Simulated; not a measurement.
# LiHg: a sweep of the smearing

An exercise on one series of results from a longer session: the logs are not shown, and one member is left open.

Program: an electronic-structure code. Level of theory: DFT, PBE, all-electron LAPW, scalar-relativistic. These are calculated values, not measurements.

## The starting structure

It takes space group Pm-3m (No. 221, cubic). Conventional cell: a = 3.287 Å, b = 3.287 Å, c = 3.287 Å, α = 90.00°, β = 90.00°, γ = 90.00°. Around Li (site symmetry m-3m) lie 8 Hg at 2.85 Å. Hg (site symmetry m-3m) has 8 Li at 2.85 Å as nearest neighbours.

Coordinates:

```cif
data_structure
_symmetry_space_group_name_H-M 'Pm-3m'
_symmetry_Int_Tables_number 221
_cell_length_a 3.2870
_cell_length_b 3.2870
_cell_length_c 3.2870
_cell_angle_alpha 90.000
_cell_angle_beta 90.000
_cell_angle_gamma 90.000
_cell_volume 35.51
loop_
_atom_site_label
_atom_site_type_symbol
_atom_site_symmetry_multiplicity
_atom_site_Wyckoff_symbol
_atom_site_fract_x
_atom_site_fract_y
_atom_site_fract_z
_atom_site_occupancy
Li1 Li 1 a 0.00000 0.00000 0.00000 1
Hg1 Hg 1 b 0.50000 0.50000 0.50000 1
```

The file gives the conventional cell by its symmetry; the runs use the cell typed in the input.

The cell comes from a crystallographic database entry that wasn't checked; take it as a given geometry, which may be far from equilibrium.

Atoms are numbered in the order of the input: Li1, Hg2.

Set-up of the first run:

input.yaml reads:

```yaml
crystal:
  lattice:
    - [3.287, 0.0, 0.0]
    - [0.0, 3.287, 0.0]
    - [0.0, 0.0, 3.287]
  atoms:
    - { symbol: Li, position: [0.0, 0.0, 0.0] }
    - { symbol: Hg, position: [0.5, 0.5, 0.5] }
kpoints:
  mp_grid: { grid: [12, 12, 12] }
scf:
  occupations: { method: gaussian, width: 0.2 }
hamiltonian:
  xc: pbe
  pseudopotentials: { kind: all_electron, lapw: { basis_error: 0.001 } }
output:
  forces: true
  stress: true
  eigenvalues: true
```

Among the steps run: With Gaussian smearing of 0.2 eV; With Fermi–Dirac smearing of 0.15 eV; With Methfessel–Paxton smearing of 0.2 eV; With Fermi–Dirac smearing of 0.28 eV; With tetrahedron filling.

One table of the session follows, with a row left open; its other results are not shown here.

It belongs to the step «The sweep in one table». 

| smearing | energy from the first row (meV/atom) |
| --- | --- |
| Gaussian smearing of 0.2 eV | 0.00 |
| Fermi–Dirac smearing of 0.15 eV | 0.28 |
| Methfessel–Paxton smearing of 0.2 eV | -0.18 |
| Fermi–Dirac smearing of 0.28 eV | ? |
| tetrahedron filling | -1.61 |

**Question.** Estimate the row for Fermi–Dirac smearing of 0.28 eV.

**Answer.** energy from the first row (meV/atom): -0.55. In the column «energy from the first row (meV/atom)» it lies between tetrahedron filling (-1.61) and Methfessel–Paxton smearing of 0.2 eV (-0.18).

Energies are those extrapolated to zero smearing.

Limits of these values: Warnings in the runs' records: tetrahedron derivatives may miss energy slope, band table not solved further.

Timing: 5 timed runs behind this (inputs of 2 atoms) took 16 s to 24 min of wall time each (median 16 s), on one thread (processor not recorded). The program was a development build.
